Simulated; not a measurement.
Strain response of YPt₃

Theory: DFT PBEsol, scalar-relativistic, plane waves, PAW. Settings: 420 eV cutoff, 14×14×14 k-mesh, Gaussian smearing of 0.10 eV, no spin polarisation.

Reference structure (relaxed):

```
CELL_PARAMETERS angstrom
4.06187 0.00000 0.00000
0.00000 4.06187 0.00000
0.00000 0.00000 4.06187
ATOMIC_POSITIONS crystal
Y 0.00000 0.00000 0.00000
Pt 0.00000 0.50000 0.50000
Pt 0.50000 0.00000 0.50000
Pt 0.50000 0.50000 0.00000
```

Deformation: uniaxial strain along a, with the lengths of b and c and the atoms relaxed and the angles held, all within the symmetry that the strain leaves. Energies are extrapolated to zero smearing.

Spin–orbit coupling is left out, which can shift energies with elements as heavy as these.

| strain (%) | ΔE (meV/atom) | a (Å) | b (Å) | c (Å) |
| --- | --- | --- | --- | --- |
| -4.5 | 18.8 | 3.879 | 4.136 | 4.136 |
| -3.0 | 8.4 | 3.940 | 4.109 | 4.109 |
| -1.5 | 2.1 | 4.001 | 4.085 | 4.085 |
| +0.0 | 0.0 | 4.062 | 4.062 | 4.062 |
| +1.5 | 2.0 | 4.123 | 4.042 | 4.042 |
| +3.0 | 7.9 | 4.184 | 4.023 | 4.023 |
| +4.5 | 17.9 | 4.245 | 4.006 | 4.006 |

(1) What stiffness (1/V) d²E/dε² at zero strain does a cubic fit over all points give?

(2) How does the free axis b answer a small strain?

## Answers

(1) A cubic fit gives (1/V) d²E/dε² = 173 GPa at zero strain (Young's modulus along this axis, angles held).

(2) Between the innermost points its strain is -0.35 times the applied one.

Wall times with 4 atoms in the input, where recorded: PBEsol single point, 12 s; PBEsol cell relaxation (6 runs), 2.5 to 3.1 min each. They ran on one thread of Arm Neoverse V2. Launch command: `dft run input.yaml --threads 1 --pin off --max-ram 2560MiB --backend cpu --events-out ev --progress --plain --runs-dir out`. Each time covers all that its run computed. The hosts were shared with other jobs. The program was a development build.
